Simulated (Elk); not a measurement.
Fe under changes of volume

One of the cells (12.259 Å³/atom); the others are scaled copies at fixed shape and fractional positions:

```
Fe
1.0
    -1.45256    1.45256    1.45256
     1.45256   -1.45256    1.45256
     1.45256    1.45256   -1.45256
Fe
1
Direct
  0.00000 0.00000 0.00000
```

- Program: Elk 11.2.3 (patched build)
- Functional: PBEsol
- Potentials or basis: APW+lo converged
- rgkmax: 10
- k mesh: 13 × 13 × 13
- Occupations: fermi-dirac, width 0.05 eV
- Spin: collinear spin, ferromagnetic start
- Seed fields in the spheres: [3.0] a.u.

```csv
volume (Å³/atom),energy over the lowest point (meV/atom),moment (μB per cell)
11.298,0.00,2.12
11.538,17.21,2.15
11.778,39.59,2.19
12.259,?,?
12.499,125.64,2.39
12.740,158.11,2.50
```

What does the run at 12.259 Å³/atom give?

Energy over the lowest point 94.45 meV/atom; moment 2.32 μB per cell.

Worked out: A Birch-Murnaghan fit of order 3 (a polynomial in V^(-2/3)) to the other rows has no minimum within the range. It gives 94.69 meV/atom at 12.259 Å³/atom, against the run's 94.45. A parabola through the other rows of the moment, of slope 0.321 μB per Å³/atom there, gives 2.31 μB, against the run's 2.32.

Energies are extrapolated to zero smearing.

Caveats: no other magnetic states were tried.

Run times: 6 timed runs behind this (PBEsol equation of state) took 65 to 69 s of wall time each (median 67 s), on 2 threads of Arm Neoverse V2. Launch command: `OMP_NUM_THREADS=2 elk`. The hosts were shared, so the times are rough.
